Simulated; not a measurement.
The system is AsP.

```xyz
2
Lattice="1.8426 1.0638 3.3263 -1.8426 1.0638 3.3263 0.0000 -2.1277 3.3263" Properties=species:S:1:pos:R:3 pbc="T T T"
As    0.0000    0.0000    7.7089
P     0.0000    0.0000    2.2700
```

The cell comes from a database or a generator and needn't be the stable form of this composition.

Base run:

| Quantity | Value |
| --- | --- |
| Program | unnamed code |
| Functional | HSE06 form with a typed share of exact exchange |
| Potentials or basis | built-in PAW |
| Cutoff | 420 eV (not typed: the program's choice for these potentials) |
| k mesh | 5 × 5 × 5 |
| Occupations | fermi-dirac, width 0.05 eV |
| Spin | no spin polarisation |

Its results: band gap on the k mesh 0.46 eV, indirect (least direct gap 0.99 eV); pressure -3.4 GPa; largest force 0.515 eV/Å.

Q: The run is repeated on the same cell with these changes: share of exact exchange from 0.25 to 0.2. What comes out?

A: Band gap on the k mesh 0.42 eV, indirect (least direct gap 0.95 eV); pressure -2.8 GPa; largest force 0.459 eV/Å.

Caveats: odd divisions of the mesh miss points on the zone boundary, where band edges often lie, so the gap on the mesh can be too wide; the PAW data sets come from PBE, with cores solved anew for the run's functional, which leaves a small shift of forces and pressure; the thresholds are loose for stress.

A k mesh can miss the band edges.

Time and hardware: of two timed runs behind this (inputs of 2 atoms), the shorter took 27 s of wall time and the longer 30 s, on 2 threads of Arm Neoverse N1. Launch command: `dft run input.yaml --threads 2 --pin off --max-ram 5632MiB --backend cpu --events-out ev --progress --plain --runs-dir out`. The hosts were shared, and the program was a development build.
